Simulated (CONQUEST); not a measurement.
## TePd in CONQUEST: convergence with k mesh

Input of the first run (k mesh 1 × 1 × 1); the others differ in this setting and in those tied to it:

Conquest_input

```
IO.Title TePd
IO.Coordinates coords.dat
IO.FractionalAtomicCoords T
IO.Iprint 2
IO.Iprint_init 1
General.NumberOfSpecies 2
General.PseudopotentialType hamann
AtomMove.TypeOfRun static
AtomMove.FullStress T
Grid.GridCutoff 120
DM.SolutionMethod diagon
Diag.MPMesh T
Diag.GammaCentred T
Diag.MPMeshX 1
Diag.MPMeshY 1
Diag.MPMeshZ 1
Diag.kT 0.00183747
minE.SCTolerance 1e-6
SC.MaxIters 100
IO.AtomChargeOutput T
%block ChemicalSpeciesLabel
1 127.600 Te
2 106.420 Pd
%endblock
```

coords.dat

```
    7.8463318421     0.0000000000     0.0000000000
    0.0000000000    10.7183376063     0.0000000000
    0.0000000000     0.0000000000    13.5902454033
8
  0.4939645000   0.7450860000   0.8717445000 1 T T T
  0.9939645000   0.7450860000   0.3717445000 1 T T T
  0.0219155000   0.2091610000   0.6844425000 1 T T T
  0.5219155000   0.2091610000   0.1844425000 1 T T T
  0.4480345000   0.4897200000   0.5000465000 2 T T T
  0.9480345000   0.4897200000   0.0000465000 2 T T T
  0.0265745000   0.9817420000   0.9707955000 2 T T T
  0.5265745000   0.9817420000   0.4707955000 2 T T T
```

Potentials or basis: PseudoDojo NC PBE, DZP, grid cutoff 120 Ha.

Command:

```console
$ OMP_NUM_THREADS=1 Conquest
```

The cell isn't the ideal one: atoms moved at random.

Hardware: 1 thread of Intel(R) Xeon(R) Platinum 8488C (Sapphire Rapids) (shared host).

**Question.** The values tried are 1 × 1 × 1, 2 × 1 × 1, 2 × 2 × 2, 3 × 2 × 2, 4 × 3 × 2, 5 × 4 × 3, 6 × 4 × 3, 7 × 5 × 4, 8 × 6 × 5, 9 × 7 × 6, loosest first. From which on does the energy stay within 1 meV/atom of the tightest run that finished?

**Answer.** From 8 × 6 × 5 on.

| k mesh | energy less the tightest run, at zero smearing (meV/atom) | pressure (GPa) | largest force (eV/Å) | SCF cycles | CPU time (s) | peak memory (GiB) |
| --- | --- | --- | --- | --- | --- | --- |
| 1 × 1 × 1 | 763.91 | 19.74 | 4.104 | 10 | 64 | 1.6 |
| 2 × 1 × 1 | 204.43 | 16.18 | 3.826 | 11 | 67 | 1.6 |
| 2 × 2 × 2 | 46.61 | 14.64 | 3.578 | 9 | 64 | 1.6 |
| 3 × 2 × 2 | -15.04 | 14.29 | 3.571 | 10 | 71 | 1.6 |
| 4 × 3 × 2 | -0.05 | 14.74 | 3.484 | 9 | 74 | 1.6 |
| 5 × 4 × 3 | 2.59 | 14.55 | 3.461 | 9 | 87 | 1.6 |
| 6 × 4 × 3 | 5.33 | 14.68 | 3.497 | 9 | 97 | 1.6 |
| 7 × 5 × 4 | 1.67 | 14.67 | 3.466 | 9 | 130 | 1.6 |
| 8 × 6 × 5 | 0.50 | 14.63 | 3.467 | 9 | 180 | 1.6 |
| 9 × 7 × 6 | 0.00 | 14.62 | 3.468 | 9 | 240 | 1.6 |

Against the tightest run, the pressure stays within 0.1 GPa from 5 × 4 × 3 on; the largest force stays within 0.005 eV/Å from 7 × 5 × 4 on. Meshes of other sizes hit other points, so gaps and Fermi surfaces needn't settle smoothly. The tightest run that finished is the yardstick and may itself not be fully converged.

Caveat, for the tightest run too: the basis of atomic orbitals isn't converged, which shifts pressures, moduli and gaps. Spin-orbit coupling is left out, which matters for the levels of Te.
